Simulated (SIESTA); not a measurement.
The system is BaF2.

```xyz
6
Lattice="4.4554 0.0000 0.0000 -2.2277 3.8585 0.0000 0.0000 0.0000 6.2167" Properties=species:S:1:pos:R:3 pbc="T T T"
Ba    2.2277    1.2862    4.6625
Ba    0.0000    2.5723    1.5542
F     0.0000    2.5723    4.6625
F     2.2277    1.2862    1.5542
F     0.0000    0.0000    0.0000
F     0.0000    0.0000    3.1083
```

The cell comes from a database or a generator and needn't be the stable form of this composition.

Base run:

- Program: SIESTA 5.4.2
- Functional: PBE
- Potentials or basis: PseudoDojo 0.4 standard (PBE files)
- Basis: DZP (energy shift 0.003 Ry; two zetas on semicore shells; d shell added on Ba)
- Grid cutoff: 800 Ry
- Energy shift: 0.003 Ry
- k mesh: 7 × 7 × 5
- Occupations: fermi-dirac, width 0.05 eV
- Spin: no spin polarisation

Its results: band gap on the k mesh 5.79 eV, direct; pressure -0.8 GPa.

The run is repeated on the same cell with these changes: functional from PBE to LDA; potentials or basis from PseudoDojo 0.4 standard (PBE files) to PseudoDojo 0.4 standard (LDA files). What comes out?

Band gap on the k mesh 5.50 eV, direct; pressure -7.7 GPa.

Caveats: this set's barium file shifts pressures by up to 1 GPa against other sets; spin-orbit coupling is left out, which moves the levels of the heavy elements; the basis of atomic orbitals isn't converged, which shifts pressures, moduli and gaps; an odd mesh through Γ misses points on the zone boundary, where band edges often lie (some runs).

Wall time of the runs with 6 atoms in the input: LDA band structure, 61 s on one thread of Intel Xeon 6975P-C (Granite Rapids); PBE single point, 91 s on one thread of Arm Neoverse V1. Launch command: `siesta BaF2.fdf > BaF2.out 2>&1`. Each time covers all that its run computed. The hosts were shared with other jobs, which can slow a run.
